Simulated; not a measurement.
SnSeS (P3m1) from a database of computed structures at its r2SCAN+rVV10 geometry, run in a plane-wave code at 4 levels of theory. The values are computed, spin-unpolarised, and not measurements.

The LDA input:
```yaml
crystal:
  lattice:
    - [3.7435629725, 0.0, 0.0]
    - [-1.8717814862, 3.2420206349, 0.0]
    - [0.0, 0.0, 6.0968352389]
  atoms:
    - { symbol: Sn, position: [0.3333333333, 0.6666666667, 0.0078326925] }
    - { symbol: Se, position: [0.0, 0.0, 0.7467171954] }
    - { symbol: S, position: [0.6666666667, 0.3333333333, 0.2454511122] }
kpoints:
  mp_grid: { grid: [12, 12, 4] }
  band_path:
    path:
      - [0.0, 0.0, 0.0]
      - [0.5, 0.0, 0.0]
      - [0.3333333333, 0.3333333333, 0.0]
      - [0.0, 0.0, 0.5]
      - [0.5, 0.0, 0.5]
      - [0.3333333333, 0.3333333333, 0.5]
      - [-0.09375, 0.09375, 0.229167]
      - [0.0, 0.460937, 0.335937]
    npoints: 1
hamiltonian:
  xc: lda
scf:
  occupations: { method: fixed }
  n_extra_bands: 4
output:
  forces: true
  stress: true
  eigenvalues: true
```

Main results, then, where recorded, the levels near the gap in eV from the Fermi energy (columns number the bands from 0), one row a point of the path (Γ, M, K, A, L, H, (-0.094, 0.094, 0.229), (0, 0.461, 0.336)):
```
Crystal: 3 atoms, lattice volume = 73.996 Å³
Symmetry: 6 space group operations
Space group: P3m1 (ITA 156)
```
```
Basis set: ecut = 420 eV, 1449 PW (Γ)
Bands: 22, of which v1, the nominal top of the filled ones, is band 18 counted from 1 (17 counted from 0)
k-points: 69 of 576 (time reversal used)
Free energy (F): -12133.355604 eV
Fermi energy:    6.889319 eV
--- Forces (eV/Å), atoms counted from 1 ---
  atom   1  Sn      0.00000      0.00000    -0.01679
  atom   2  Se      0.00000      0.00000      0.04272
  atom   3  S       0.00000      0.00000    -0.02590
--- Stress (GPa, compression-positive) ---
       -1.792250       0.000000       0.000000
        0.000000      -1.792250       0.000000
        0.000000       0.000000      -1.400801
  P = ⅓ Tr σ = -1.6618 GPa (-16.618 kbar)
```
```tsv
band_13	band_14	band_15	band_16	band_17	band_18	band_19	band_20
-0.960	-0.960	-0.157	-0.094	-0.094	1.107	3.131	4.812
-4.442	-2.867	-2.629	-1.202	-0.301	1.187	3.869	5.482
-3.789	-3.533	-3.310	-1.598	-1.429	1.431	6.375	6.462
-2.080	-0.988	-0.988	-0.012	-0.012	2.376	3.172	4.567
-4.870	-2.483	-1.995	-0.842	-0.643	0.865	4.199	4.913
-4.248	-4.039	-3.669	-0.530	-0.370	2.446	4.724	4.763
-1.794	-1.212	-1.040	-0.417	0.001	2.191	3.615	4.712
-4.693	-2.502	-2.227	-0.865	-0.558	0.761	4.207	5.472
```

LDA gives an indirect gap of 0.76 eV, from k = (-0.094, 0.094, 0.229) to k = (0, 0.461, 0.336); the least direct gap is 1.20 eV at Γ.

**Question.** In the first input these blocks are replaced (the band path and keys that only write files left aside):
```yaml
hamiltonian:
  xc: r2scan
```
What comes out?

**Answer.**
```
Basis set: ecut = 500 eV, 1847 PW (Γ)
Bands: 22, of which v1, the nominal top of the filled ones, is band 18 counted from 1 (17 counted from 0)
k-points: 69 of 576 (time reversal used)
Free energy (F): -12423.905986 eV
Fermi energy:    6.873243 eV
--- Forces (eV/Å), atoms counted from 1 ---
  atom   1  Sn      0.00000      0.00000      0.00085
  atom   2  Se      0.00000      0.00000      0.03532
  atom   3  S       0.00000      0.00000    -0.03617
--- Stress (GPa, compression-positive) ---
        0.905991       0.000000       0.000000
        0.000000       0.905991       0.000000
        0.000000       0.000000       0.861701
  P = ⅓ Tr σ = 0.8912 GPa (8.912 kbar)
```
```tsv
band_13	band_14	band_15	band_16	band_17	band_18	band_19	band_20
-1.001	-1.001	-0.152	-0.087	-0.087	1.773	3.831	5.374
-4.495	-2.878	-2.686	-1.140	-0.313	1.583	4.560	6.091
-3.819	-3.557	-3.357	-1.582	-1.410	1.881	7.058	7.154
-2.052	-1.027	-1.027	-0.010	-0.010	2.932	3.892	5.124
-4.922	-2.539	-1.992	-0.823	-0.648	1.306	4.858	5.547
-4.288	-4.070	-3.706	-0.542	-0.381	2.889	5.410	5.456
-1.771	-1.250	-1.011	-0.406	0.000	2.727	4.300	5.328
-4.743	-2.558	-2.221	-0.861	-0.564	1.224	4.855	6.124
```
With r2SCAN the valence top lies at k = (-0.094, 0.094, 0.229) and the conduction bottom at k = (0, 0.461, 0.336), 1.22 eV higher; the smallest vertical gap, at k = (0, 0.417, 1/4), is 1.78 eV. With the atoms held, the mean pressure is +0.89 GPa (compression positive).

**Question.** In the first input these blocks are replaced (the band path and keys that only write files left aside):
```yaml
kpoints:
  mp_grid: { grid: [6, 6, 4] }
hamiltonian:
  xc: hse06
```
What comes out?

**Answer.**
```
Basis set: ecut = 420 eV, 1449 PW (Γ)
Bands: 22, of which v1, the nominal top of the filled ones, is band 18 counted from 1 (17 counted from 0)
k-points: 24 of 144 (time reversal used)
Exchange kernel: α = 0.2500, screened, ω = 0.2079 Å⁻¹, Wigner–Seitz truncation, v(0) = 1046.5080 eV·Å³, q-mesh 6×6×4
hybrid outer 1: dexx = +1.211e-2 eV, tail = 1.02e-4 eV
hybrid outer 2: dexx = +7.695e-7 eV, tail = 2.61e-8 eV, Δε = 2.76e-3 eV, ΔF = 1.16e-2 eV/Å
hybrid outer 3: dexx = +3.647e-10 eV, tail = 3.34e-10 eV, Δε = 6.28e-5 eV, ΔF = 1.87e-4 eV/Å
Free energy (F): -12402.529901 eV
Fermi energy:    6.623993 eV
--- Forces (eV/Å), atoms counted from 1 ---
  atom   1  Sn      0.00000      0.00000      0.00790
  atom   2  Se      0.00000      0.00000      0.24154
  atom   3  S       0.00000      0.00000    -0.24946
--- Stress (GPa, compression-positive) ---
        0.012528       0.000000       0.000000
        0.000000       0.012528       0.000000
        0.000000       0.000000      -0.024205
  P = ⅓ Tr σ = 0.0003 GPa (0.003 kbar)
```
```tsv
band_13	band_14	band_15	band_16	band_17	band_18	band_19	band_20
-1.081	-1.081	-0.239	-0.082	-0.082	2.135	4.159	5.923
-4.830	-3.142	-2.870	-1.240	-0.334	1.992	4.937	6.476
-4.097	-3.858	-3.595	-1.752	-1.524	2.354	7.584	7.698
-2.258	-1.111	-1.111	0.000	0.000	3.378	4.215	5.654
-5.291	-2.712	-2.196	-0.922	-0.689	1.716	5.256	6.012
-4.603	-4.412	-3.965	-0.640	-0.425	3.444	5.807	5.893
-1.898	-1.345	-1.120	-0.445	0.010	3.163	4.662	5.819
-5.097	-2.732	-2.437	-0.973	-0.599	1.634	5.259	6.603
```
The HSE06 gap is indirect, 1.62 eV (k = (-0.094, 0.094, 0.229) to k = (0, 0.461, 0.336)), below the direct gap of 2.22 eV at Γ. The mean stress, 0.0 GPa, is small, and the program warns that its thresholds are loose for a hybrid's stress.

**Question.** Another run on the same cell gave
```
Basis set: ecut = 420 eV, 1449 PW (Γ)
Bands: 22, of which v1, the nominal top of the filled ones, is band 18 counted from 1 (17 counted from 0)
k-points: 24 of 144 (time reversal used)
hybrid outer 1: dexx = +1.816e-2 eV, tail = 1.18e-4 eV
hybrid outer 2: dexx = +1.795e-6 eV, tail = 5.32e-8 eV, Δε = 3.27e-3 eV, ΔF = 1.03e-2 eV/Å
hybrid outer 3: dexx = +8.567e-10 eV, tail = 6.63e-10 eV, Δε = 7.30e-5 eV, ΔF = 2.59e-4 eV/Å
Free energy (F): -12401.905088 eV
Fermi energy:    6.278380 eV
--- Forces (eV/Å), atoms counted from 1 ---
  atom   1  Sn      0.00000      0.00000      0.00978
  atom   2  Se      0.00000      0.00000      0.26267
  atom   3  S       0.00000      0.00000    -0.27247
--- Stress (GPa, compression-positive) ---
       -0.155305       0.000000       0.000000
        0.000000      -0.155305       0.000000
        0.000000       0.000000      -0.192194
  P = ⅓ Tr σ = -0.1676 GPa (-1.676 kbar)
```
```tsv
band_13	band_14	band_15	band_16	band_17	band_18	band_19	band_20
-1.099	-1.099	-0.253	-0.084	-0.084	2.770	4.830	6.632
-4.900	-3.203	-2.907	-1.275	-0.342	2.672	5.621	7.178
-4.163	-3.926	-3.649	-1.802	-1.566	3.040	8.312	8.428
-2.323	-1.133	-1.133	0.000	0.000	4.059	4.885	6.359
-5.369	-2.746	-2.231	-0.943	-0.708	2.382	5.944	6.708
-4.678	-4.488	-4.032	-0.661	-0.438	4.164	6.500	6.588
-1.934	-1.369	-1.148	-0.453	0.013	3.830	5.339	6.522
-5.173	-2.766	-2.483	-0.997	-0.616	2.298	5.949	7.309
```
Which level of theory and mesh gave it?

**Answer.** It is PBE0, judged by the exchange loop and the size of the gap (a near hybrid could fit too), on 6×6×4; the blocks that differ from the first input, but for the band path:
```yaml
kpoints:
  mp_grid: { grid: [6, 6, 4] }
hamiltonian:
  xc: pbe0
```
With PBE0 the valence top lies at k = (-0.094, 0.094, 0.229) and the conduction bottom at k = (0, 0.461, 0.336), 2.29 eV higher; the smallest vertical gap, at Γ, is 2.85 eV. The mean stress, -0.2 GPa, is small, and the program warns that its thresholds are loose for a hybrid's stress.

The hybrids run on coarser meshes, which limits their stresses and small splittings of levels.

Totals of different functionals can't be compared.

Spin-orbit coupling is left out, which matters wherever the heavy atoms make up the band edges.

The meshes of the hybrids are coarse, so their gaps aren't converged to the digits shown.

Time and hardware: 7 timed runs behind this (inputs of 3 atoms) needed 7.8 s to 2.6 min of wall time each (median 45 s), on 2 threads of Arm Neoverse V1. For example: LDA single point, 7.8 s; PBE band structure, 11 s; r2SCAN single point, 14 s; r2SCAN+rVV10 relaxation, 91 s; HSE06 single point, 2.6 min; PBE0 single point, 2.6 min. Launch command: `dft run input.yaml --threads 2 --pin off --max-ram 2211MiB --backend cpu --events-out ev --progress --plain --runs-dir out`. Each time covers all that its run computed. The hosts were shared with other jobs. The program was a development build.
